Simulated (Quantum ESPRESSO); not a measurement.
A calculation with Quantum ESPRESSO 7.5 of TiRh (native input, structure typed inline):

pw.in

```
&CONTROL
  calculation = 'scf'
  prefix = 'pwscf'
  outdir = './tmp'
  pseudo_dir = './pseudo'
  tprnfor = .true.
  tstress = .true.
  disk_io = 'low'
/
&SYSTEM
  ibrav = 0
  nat = 2
  ntyp = 2
  ecutwfc = 60
  ecutrho = 440
  nbnd = 22
  occupations = 'smearing'
  smearing = 'fd'
  degauss = 0.00367493
/
&ELECTRONS
  conv_thr = 4d-10
  electron_maxstep = 120
  mixing_beta = 0.5
/
ATOMIC_SPECIES
Rh   102.9055 Rh_ONCV_PBE-1.0.oncvpsp.upf
Ti    47.8670 ti_pbe_v1.4.uspp.F.UPF
CELL_PARAMETERS angstrom
   2.9880000000    0.0000000000    0.0000000000
   0.0000000000    2.9880000000    0.0000000000
   0.0000000000    0.0000000000    3.3500000000
ATOMIC_POSITIONS crystal
Rh     0.0000000000    0.0000000000    0.0000000000
Ti     0.5000000000    0.5000000000    0.5000000000
K_POINTS automatic
9 9 8 0 0 0
```

File pp_density.in:

```
&INPUTPP
  prefix = 'pwscf'
  outdir = './tmp'
  filplot = 'density.dat'
  plot_num = 0
/
&PLOT
  nfile = 1
  filepp(1) = 'density.dat'
  iflag = 3
  output_format = 6
  fileout = 'density.cube'
/
```

pp_potential.in

```
&INPUTPP
  prefix = 'pwscf'
  outdir = './tmp'
  filplot = 'potential.dat'
  plot_num = 11
/
&PLOT
  nfile = 1
  filepp(1) = 'potential.dat'
  iflag = 3
  output_format = 6
  fileout = 'potential.cube'
/
```

Potentials or basis: SSSP 1.3 efficiency PBE.

The run is started by

```bash
$ OMP_NUM_THREADS=1 pw.x -in pw.in > pw.out
$ OMP_NUM_THREADS=1 pp.x -in pp_density.in > pp_density.out
$ OMP_NUM_THREADS=1 pp.x -in pp_potential.in > pp_potential.out
```

Task: Write the same calculation in another form: ASE script, structure from a P1 CIF.

Result: As run:

Contents of run.py:

```python
import numpy as np
from ase.calculators.espresso import Espresso, EspressoProfile
from ase.io import read

atoms = read('TiRh.cif')

input_data = {
    'control': {'calculation': 'scf', 'prefix': 'pwscf', 'outdir': './tmp', 'tprnfor': True, 'tstress': True, 'disk_io': 'nowf'},
    'system': {'ecutwfc': 60.0, 'ecutrho': 440.0, 'nbnd': 22, 'occupations': 'smearing', 'smearing': 'fd', 'degauss': 0.00367493},
    'electrons': {'conv_thr': 4e-10, 'electron_maxstep': 120, 'mixing_beta': 0.5},
}
pseudopotentials = {'Rh': 'Rh_ONCV_PBE-1.0.oncvpsp.upf', 'Ti': 'ti_pbe_v1.4.uspp.F.UPF'}
profile = EspressoProfile(command='pw.x', pseudo_dir='pseudo')
dft = Espresso(profile=profile, input_data=input_data, pseudopotentials=pseudopotentials, kpts=(9, 9, 8), koffset=(0, 0, 0))
atoms.calc = dft

print(f'energy {atoms.get_potential_energy():.8f} eV')
print('forces (eV/A)')
print(np.round(atoms.get_forces(), 6))
print('stress (eV/A^3, Voigt)')
print(np.round(atoms.get_stress(), 8))
print(f'Fermi level {dft.get_fermi_level():.4f} eV')
```

TiRh.cif

```cif
data_TiRh
_cell_length_a 2.98800000
_cell_length_b 2.98800000
_cell_length_c 3.35000000
_cell_angle_alpha 90.00000000
_cell_angle_beta 90.00000000
_cell_angle_gamma 90.00000000
_space_group_name_H-M_alt 'P1'
_space_group_name_Hall 'P 1'
_space_group_IT_number 1
loop_
_space_group_symop_operation_xyz
'x,y,z'
loop_
_atom_site_label
_atom_site_type_symbol
_atom_site_symmetry_multiplicity
_atom_site_Wyckoff_symbol
_atom_site_fract_x
_atom_site_fract_y
_atom_site_fract_z
_atom_site_occupancy
Rh1 Rh 1 a 0.0000000000 0.0000000000 0.0000000000 1
Ti1 Ti 1 a 0.5000000000 0.5000000000 0.5000000000 1
```

Potentials or basis: SSSP 1.3 efficiency PBE.

Command:

```bash
$ OMP_NUM_THREADS=1 python run.py
```

Both were run:

|  | native input, structure typed inline | ASE script, structure from a P1 CIF |
| --- | --- | --- |
| Pressure | 0.0 GPa | 0.0 GPa |
| Band gap on the k mesh | none (metal or under the smearing width) | none (metal or under the smearing width) |

Keys that steer only the numerical path or the files written may differ.

Of two timed runs behind this (PBE single point; inputs of 2 atoms), the shorter took 50 s of wall time and the longer 51 s, on one thread of Arm Neoverse V1. The hosts were shared with other jobs.
